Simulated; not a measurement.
NaBi:

```
Bi Na
1.0
     3.40520    0.00000    0.00000
     0.00000    3.40520    0.00000
     0.00000    0.00000    4.86714
Bi Na
1 1
Direct
  0.00000 0.00000 0.00000
  0.50000 0.50000 0.50000
```

The cell is a database's computed one.

- Program: an electronic-structure code
- Task: relaxation of cell and atoms
- Functional: BLYP
- Dispersion: D4
- Potentials or basis: all-electron LAPW, scalar-relativistic
- Basis error allowed: 0.001 eV/atom
- k mesh: 8 × 8 × 6
- Occupations: fermi-dirac, width 0.05 eV
- Spin: no spin polarisation

At the start: volume 28.22 Å³/atom.

Task: Where does the relaxation end?

Result: Over 4 steps the energy falls by 4.0 meV/atom and the volume is 28.32 Å³/atom (+0.4 %); space group P4/mmm (No. 123, to 0.05 Å).

Step by step:
| step | energy change (eV) | largest force (eV/Å) | volume (Å³) |
| --- | --- | --- | --- |
| 1 | 0.0000 | 0.0000 | 56.44 |
| 2 | -0.0068 | 0.0000 | 56.83 |
| 3 | -0.0080 | 0.0000 | 56.64 |
| 4 | -0.0080 | 0.0000 | 56.64 |

Final structure:
```yaml
crystal:
  lattice:
    - [3.45547, 0.00000, 0.00000]
    - [0.00000, 3.45547, 0.00000]
    - [0.00000, 0.00000, 4.74374]
  atoms:
    - { symbol: Bi, position: [0.00000, 0.00000, 0.00000] }
    - { symbol: Na, position: [0.50000, 0.50000, 0.50000] }
```

The BLYP+D4 cell relaxation behind this (2 atoms in its input) needed 74 s of wall time on one thread of Intel Xeon at 2.5 GHz (Skylake/Cascade Lake), with a peak memory of 0.4 GiB. The command was `dft run input.yaml --threads 1 --pin off --max-ram 3072MiB --backend cpu --events-out ev --progress --plain --runs-dir out`. The host was shared, so the time is rough. The program was a development build.
